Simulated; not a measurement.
# Nb2O5 (C2): relaxation of cell and atoms with BLYP+D3(BJ)

Aim: the relaxation of cell and atoms of Nb2O5 with BLYP+D3(BJ).

All numbers are computed with an electronic-structure code; they aren't measurements. Logs are shortened: lines on timing, memory, paths and dates and some standing lists are left out, and cuts for length are marked.

## 1. The structure

It takes space group C2 (No. 5, monoclinic). Conventional cell: a = 6.182 Å, b = 5.253 Å, c = 5.845 Å, α = 90.00°, β = 118.62°, γ = 90.00°. Nb (site symmetry 1) is surrounded by 5 O at 1.90 to 2.17 Å. O (site symmetry 1) is surrounded by 2 Nb at 1.94 to 2.07 Å. O (site symmetry 1) has 2 Nb at 1.90 to 2.04 Å as nearest neighbours. O (site symmetry 2) has 4 Nb at 2.17 to 2.41 Å and 2 O at 2.36 Å as nearest neighbours.

The cell comes from a database or a generator and needn't be the stable form of this composition.

## 2. Relaxation of cell and atoms, BLYP+D3(BJ)

input.yaml

```yaml
crystal:
  lattice:
    - [3.091102, -2.626306, 0.0]
    - [3.091102, 2.626306, 0.0]
    - [-2.800159, 0.0, 5.130743]
  atoms:
    - { symbol: Nb, position: [0.150302, 0.229092, 0.295059] }
    - { symbol: Nb, position: [0.770908, 0.849698, 0.704941] }
    - { symbol: O, position: [0.362684, 0.791066, 0.353734] }
    - { symbol: O, position: [0.762114, 0.88408, 0.036049] }
    - { symbol: O, position: [0.11592, 0.237886, 0.963951] }
    - { symbol: O, position: [0.208934, 0.637316, 0.646266] }
    - { symbol: O, position: [0.71714, 0.28286, 0.5] }
hamiltonian:
  xc: blyp
  pseudopotentials: { kind: paw }
  dispersion: d3bj
kpoints:
  mp_grid: { grid: [7, 7, 5] }
scf:
  occupations: { method: fermi_dirac, width: 0.05 }
output:
  forces: true
  stress: true
  eigenvalues: true
relax:
  f_tol: 0.01
  max_steps: 40
  cell: { stress_tol: 0.05 }
```

Potentials or basis: built-in PAW.

Command:

```
dft run input.yaml --threads 4 --pin off --max-ram 11264MiB --backend cpu --events-out ev --progress --plain --runs-dir out
```

The program printed:

```text
Warning: RAYON_NUM_THREADS=4 ignored (pool sized by the plan → 4); use --threads N
Engine: dft, x86_64-unknown-linux-gnu
Pseudopotentials: kind: paw
Pseudopotential: Nb, paw, valence charge 13, recommended cutoff 420 eV (normal), Nb.paw
Pseudopotential: O, paw, valence charge 6, recommended cutoff 420 eV (normal), O.paw
Functional definition: BLYP
  parameter beta = 0.0042
  parameter a = 0.04918
  parameter b = 0.132
  parameter c = 0.2533
  parameter d = 0.349
  exchange = b88_x(beta = beta)
  correlation = lyp_c(a = a, b = b, c = c, d = d)
Crystal: 7 atoms, lattice volume = 83.305 Å³
Basis set: ecut = 420 eV, 1649 PW (Γ), exchange–correlation on 60×60×80 points (8 copies of the dense FFT grid, shifted against one another)
Bands: 35, of which v1, the nominal top of the filled ones, is band 28 counted from 1 (27 counted from 0)
Symmetry: 2 space group operations
Space group: C2 (ITA 5), of the structure as read, at distance tolerance 4.4e-5 Å
k-points: 72 of 245 (time reversal used)
Non-local potential: Nb, projectors of the file, l = 0: 3, l = 1: 2, l = 2: 2, l = 3: 1
Non-local potential: O, projectors of the file, l = 0: 2, l = 1: 2, l = 2: 1
PAW form: soft (Blöchl's): semilocal exchange-correlation on the pseudo side does not see the compensation charge
PAW frozen core: Nb, regenerated for the run's functional, and the local potential with it (the file was generated under x = pbe(κ = 0.804, μ = 0.2195149727645171), c = pbe(β = 0.06672455060314922))
PAW frozen core: O, regenerated for the run's functional, and the local potential with it (the file was generated under x = pbe(κ = 0.804, μ = 0.2195149727645171), c = pbe(β = 0.06672455060314922))
PAW one-centre angular grid: Nb, 590 points (default); XC on 64 Gauss nodes
PAW one-centre angular grid: O, 110 points (default); XC on 64 Gauss nodes
Initial density: superposition of atomic densities (neutral atoms: chi_scale 0, normalization atom), corrected by the library's trained network
Initial wavefunctions: pseudopotential atomic-orbital guess
Functional: x = b88, c = lyp
SCF iter   1: F=—  HF=-11985.035296 eV  |F-HF|=—  |Δ(HF+E_count)|=         —  Δρ=2.50e-2  dr2=3.80e-1  ethr=1.77e-3  ⟨swp⟩=6.0  Hψ=10454  notcnv=0
[... 179 lines left out ...]
basis re-selected at this cell: Δ(F+E_penalty+E_count) = +3.796e-4 eV, ΔP = -0.002 GPa vs the last step (what re-selecting the basis moved, of the pressure what is left beyond the Pulay correction that the steps carried, after the strain that the cell walked since its last selection, with what the two solves' SCF thresholds leave and, on support functions, any second-order correction that the steps lacked; it is no measure of the basis error at this ecutwfc). This SCF's stress stands 1.45e-2 GPa from its target on what of the cell is left free (relax.cell.stress_tol is 5.00e-2 GPa) and its largest allowed force component is 9.22e-4 eV/Å (relax.f_tol is 1.00e-2 eV/Å): within both
SCF converged after 4 iterations
Free energy (F): -11985.019973 eV
Harris-Foulkes:  -11985.019973 eV  (|F-HF|=2.55e-11)
Internal energy: -11985.019973 eV  (E = F + TS)
E sigma→0 (E₀):  -11985.019973 eV
Fermi energy:    11.543808 eV
--- Per-component energies (eV) ---
  E_band       = -268.438408
  E_kinetic    = 1664.104023
  E_local      = -3512.726464  (includes V_loc(G=0)·N_el)
  E_nonlocal   = 475.137629
  E_hartree    = 1190.080698
  E_xc         = -711.214839
  E_vxc        = -883.363252  (∫ρ·V_xc dr)
  E_paw        = -6979.949406  (= ΣΔE_a)
  E_vpaw       = -391.764007  (= ΣTr[D̂ρ^β])
  E_aug_tail   = 0.012483  (compensation charges beyond the density's cutoff)
  E_ewald      = -4107.114020
  E_disp       = -3.537457  (pairwise vdW)
  E_core_change = 0.187379  (= ΣΔE_core)
  E_smearing   = -0.000000  (= −TS)
  E_closure    = 0.000000  (closes the sum)
  Σ components = -11985.019973   (vs F -11985.019973, Δ=0.00e0)
--- Forces (eV/Å), atoms counted from 1 ---
  atom   1  Nb    -0.00035236    -0.00029865     0.00022363
  atom   2  Nb     0.00035236    -0.00029865    -0.00022363
  atom   3  O      0.00043381     0.00006968     0.00092199
  atom   4  O     -0.00002795     0.00031607     0.00028986
  atom   5  O      0.00002795     0.00031607    -0.00028986
  atom   6  O     -0.00043381     0.00006968    -0.00092199
  atom   7  O      0.00000000    -0.00018418     0.00000000
  max |Σ_I F_I| component: 9.96e-6 eV/Å
--- Stress (GPa, compression-positive) ---
       -0.011961       0.000000       0.003696
        0.000000      -0.012724       0.000000
        0.003696       0.000000      -0.009178
  P = ⅓ Tr σ = -0.0113 GPa (-0.113 kbar)
--- Band table (eV; the first three rows and the last of 72) ---
  k-point 0: bands = ["-44.8995", "-44.8429", "-21.3347", "-21.0704", "-20.9082", "-20.9048", "-20.8300", "-20.7014", "-8.0810", "-6.3027", "-6.2050", "-5.8940", "-5.7145", "4.8388", "5.0621", "5.4626", "5.9926", "6.8793", "6.9813", "7.0583", "7.9008", "7.9596", "8.2367", "8.6803", "8.7638", "9.1677", "9.4943", "10.5710", "13.6045", "13.8686", "14.0719", "14.6341", "14.8144", "15.5568", "15.8663"]
  k-point 1: bands = ["-44.8941", "-44.8484", "-21.2901", "-21.0762", "-20.9482", "-20.8746", "-20.8241", "-20.7416", "-7.9506", "-6.3423", "-6.2238", "-6.0230", "-5.6894", "4.8544", "5.1905", "5.3352", "6.1738", "6.5500", "6.9541", "7.3017", "7.5911", "7.8649", "8.5290", "8.7047", "8.9162", "9.1372", "9.6156", "10.4169", "13.5093", "13.7601", "14.3801", "14.7858", "14.8548", "15.4204", "15.8110"]
  k-point 2: bands = ["-44.8800", "-44.8625", "-21.1866", "-21.0816", "-21.0032", "-20.8759", "-20.8236", "-20.7921", "-7.6750", "-6.5225", "-6.2532", "-6.1745", "-5.6547", "4.9579", "5.2486", "5.3232", "6.0820", "6.4794", "6.8573", "7.1751", "7.6136", "8.1317", "8.5400", "8.8406", "8.8671", "9.3594", "9.7264", "9.9900", "13.7829", "13.8760", "14.1936", "14.7921", "15.0459", "15.3268", "15.9071"]
  k-point 71: bands = ["-44.8852", "-44.8494", "-21.2627", "-21.1648", "-21.0148", "-20.9394", "-20.8399", "-20.7753", "-6.7823", "-6.3959", "-6.3195", "-6.1581", "-5.8227", "4.9685", "5.0652", "5.6653", "5.9189", "6.3432", "6.7842", "7.2880", "7.4888", "8.0725", "8.4947", "8.6821", "8.9816", "9.5045", "10.0297", "10.2990", "12.8805", "13.1806", "13.4917", "14.3612", "14.7703", "15.5440", "15.9193"]
--- Relaxed structure (13 steps of the walk, 13 accepted, 3 SCFs on fresh bases) ---
  F+E_penalty+E_count = -11985.01997347 eV   max|allowed force component| = 9.220e-4 eV/Å   (the final SCF, on the basis selected at the relaxed cell)
  cell:  # Å, volume = 78.6984 Å³
    - [3.0031397006228744, -2.5544596468900176, 0.03525024801328057]
    - [3.0031397006228744, 2.5544596468900176, 0.03525024801328057]
    - [-2.661966087729892, -7.250405220287505e-18, 5.098090077751628]
  atoms:
    - { symbol: Nb, position: [0.148092395924054, 0.23261201606775408, 0.2916367689091105] }
    - { symbol: Nb, position: [0.7673879839322459, 0.8519076040759459, 0.7083632310908897] }
    - { symbol: O, position: [0.3653044709890946, 0.7822746908444096, 0.34775555118779017] }
    - { symbol: O, position: [0.7549558853957025, 0.8895820083969158, 0.041423482344931296] }
    - { symbol: O, position: [0.11041799160308402, 0.24504411460429731, 0.9585765176550687] }
    - { symbol: O, position: [0.21772530915559038, 0.6346955290109054, 0.6522444488122099] }
    - { symbol: O, position: [0.7241179630002283, 0.27588203699977165, 0.5] }
```

Run time: 3 min. Hardware: 4 threads of AMD EPYC, shared host; peak memory 0.58 GiB.

Results:

```
Free energy                            : -11985.0200 eV
Relaxed volume                         : 11.24 Å³/atom
Relaxed cell                           : a = 3.943 Å, b = 3.943 Å, c = 5.751 Å, α = 110.16°, β = 110.16°, γ = 80.76°
Space group after relaxing (to 0.05 Å) : C2 (No. 5)
Energy gained by relaxing              : 9.4 meV/atom
Ionic steps                            : 16
Pressure after relaxing                : 0.0 GPa
Band gap on the k mesh                 : 2.00 eV, indirect (least direct gap 2.48 eV)
```

Step by step:
```
step  energy change (eV)  largest force (eV/Å)  volume (Å³)
   1              0.0000                0.3920        83.30
   2             -0.0649                0.2227        79.72
   3             -0.0708                0.1727        80.11
   4             -0.0736                0.0833        80.04
   5             -0.0787                0.0361        79.58
   6             -0.0812                0.0456        79.20
   7             -0.0815                0.0721        79.17
   8             -0.0814                0.0173        79.25
   9             -0.0814                0.0030        79.24
  10             -0.0648                0.0037        79.24
  11             -0.0686                0.0197        78.71
  12             -0.0684                0.0047        78.76
  13             -0.0684                0.0018        78.75
  14             -0.0658                0.0017        78.75
  15             -0.0661                0.0010        78.70
  16             -0.0657                0.0010        78.70
```

Final structure:
```
Nb O
1.0
     3.00314   -2.55446    0.03525
     3.00314    2.55446    0.03525
    -2.66197    0.00000    5.09809
Nb O
2 5
Direct
  0.14809 0.23261 0.29164
  0.76739 0.85191 0.70836
  0.36530 0.78227 0.34776
  0.75496 0.88958 0.04142
  0.11042 0.24504 0.95858
  0.21773 0.63470 0.65224
  0.72412 0.27588 0.50000
```

Levels at points of the mesh, in eV from the valence-band top:
```tsv
k point	band 25	band 26	band 27	band 28	band 29	band 30	band 31	band 32
(0.00, 0.00, 0.00)	-1.81	-1.40	-1.08	0.00	3.03	3.30	3.50	4.06
```

Caveat: odd divisions of the mesh miss points on the zone boundary, where band edges often lie, so the gap on the mesh can be too wide; the plane-wave basis is chosen anew once the cell has moved, so the energies of steps on either side of that aren't comparable; the pressure holds a Pulay correction of +0.9 GPa for the finite cutoff; the PAW data sets come from PBE, with cores solved anew for the run's functional, which leaves a small shift of forces and pressure.
